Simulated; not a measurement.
Geometry optimisation: input, command and trajectory.

```yaml
crystal:
  lattice:
    - [3.812, 0.0, 0.0]
    - [0.0, 3.812, 0.0]
    - [0.0, 0.0, 3.812]
  atoms:
    - { symbol: V, position: [0.0, 0.0, 0.0] }
    - { symbol: Ir, position: [0.0, 0.5, 0.5] }
    - { symbol: Ir, position: [0.5, 0.0, 0.5] }
    - { symbol: Ir, position: [0.5, 0.5, 0.0] }
basis:
  ecutwfc: 420
kpoints:
  mp_grid: { grid: [4, 4, 4] }
hamiltonian:
  xc: pbe
scf:
  occupations: { method: gaussian, width: 0.1 }
  lower_state_search: "off"
output:
  forces: true
  stress: true
  eigenvalues: true
relax:
  adjacent_minimum: "off"
  f_tol: 0.04
  max_steps: 70
  cell: { stress_tol: 0.4 }
```

```bash
dft run input.yaml --threads 1 --pin off --max-ram 2560MiB --backend cpu --events-out ev --progress --plain --runs-dir out
```

Theory: DFT PBE, scalar-relativistic, plane waves, PAW.

Of 4 frames 4 are shown, positions in Å and forces in eV/Å; the SCF threshold varies from step to step. Steps run on the plane waves of an earlier cell, with a Pulay correction in the pressure. The basis is chosen afresh for the last frame, the zero of the energies, and at times for earlier ones too; energy and pressure step there, also at an unchanged geometry. The mark taken_back stands on steps that the optimiser undid.

```xyz
4
Lattice="3.8120 0.0000 0.0000 0.0000 3.8120 0.0000 0.0000 0.0000 3.8120" Properties=species:S:1:pos:R:3:forces:R:3 pbc="T T T" step=1 free_energy_over_end_meV_per_atom=4.20 pressure_GPa=5.74
V     0.0000    0.0000    0.0000    0.0000    0.0000    0.0000
Ir    0.0000    1.9060    1.9060    0.0000    0.0000    0.0000
Ir    1.9060    0.0000    1.9060    0.0000    0.0000    0.0000
Ir    1.9060    1.9060    0.0000    0.0000    0.0000    0.0000
4
Lattice="3.8642 0.0000 0.0000 0.0000 3.8642 0.0000 0.0000 0.0000 3.8642" Properties=species:S:1:pos:R:3:forces:R:3 pbc="T T T" step=2 free_energy_over_end_meV_per_atom=8.07 pressure_GPa=-7.19 taken_back
V     0.0000    0.0000    0.0000    0.0000    0.0000    0.0000
Ir    0.0000    1.9321    1.9321    0.0000    0.0000    0.0000
Ir    1.9321    0.0000    1.9321    0.0000    0.0000    0.0000
Ir    1.9321    1.9321    0.0000    0.0000    0.0000    0.0000
4
Lattice="3.8348 0.0000 0.0000 0.0000 3.8348 0.0000 0.0000 0.0000 3.8348" Properties=species:S:1:pos:R:3:forces:R:3 pbc="T T T" step=3 free_energy_over_end_meV_per_atom=0.15 pressure_GPa=-0.25
V     0.0000    0.0000    0.0000    0.0000    0.0000    0.0000
Ir    0.0000    1.9174    1.9174    0.0000    0.0000    0.0000
Ir    1.9174    0.0000    1.9174    0.0000    0.0000    0.0000
Ir    1.9174    1.9174    0.0000    0.0000    0.0000    0.0000
4
Lattice="3.8348 0.0000 0.0000 0.0000 3.8348 0.0000 0.0000 0.0000 3.8348" Properties=species:S:1:pos:R:3:forces:R:3 pbc="T T T" step=4 free_energy_over_end_meV_per_atom=0.00 pressure_GPa=-0.27
V     0.0000    0.0000    0.0000    0.0000    0.0000    0.0000
Ir    0.0000    1.9174    1.9174    0.0000    0.0000    0.0000
Ir    1.9174    0.0000    1.9174    0.0000    0.0000    0.0000
Ir    1.9174    1.9174    0.0000    0.0000    0.0000    0.0000
```

The run took 6.1 s on 1 thread of Arm Neoverse V1, on a shared host, peak memory 0.32 GiB.

The k mesh is coarse. Spin–orbit coupling is left out, which can shift energies with elements as heavy as these.